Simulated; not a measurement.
**MoC: how the energy converges with the cutoff**

MoC, P-6m2, a = 2.912 Å, c = 2.820 Å. The structure is a Materials Project entry; whether it is the stable form wasn't checked. The program: PBE, PAW, cutoff varied, Γ-centred 18×18×14 mesh on 2 atoms, Gaussian smearing 0.10 eV; no spin polarisation. Single points at one geometry, the cutoff alone changed; ΔE is the energy at zero smearing over the run at 600 eV (runs within 0.3 meV/atom of it are left out). The runs up to 350 eV lie under the cutoff recommended for these PAW datasets.

```
cutoff (eV)  ΔE (meV/atom)
        200        2424.78
        250              ?
        300         100.47
        350          17.55
        420           2.07
```

Problem. Assume ΔE falls exponentially with the cutoff, fit y = ln ΔE against x, the cutoff in eV, to the other rows, and predict the missing value.

Solution. y = 7.793, 4.610, 2.865, 0.728. Means x = 317.5, y = 3.9990; Σ(Δx)² = 25675, ΣΔxΔy = -828.6; the slope is their ratio. y = 14.25 − 0.03227 x, a factor of ten per 71 eV. At 250 eV this gives ΔE = 484.20 meV/atom. The run gave 519.22, a ratio of 0.93. The decay is steady over these rows.

Timing: 7 of the runs behind this (PBE single point; inputs of 2 atoms) took 1.4 to 4.5 s of wall time each (median 2.3 s), on 2 threads (processor not recorded). The program was a development build.
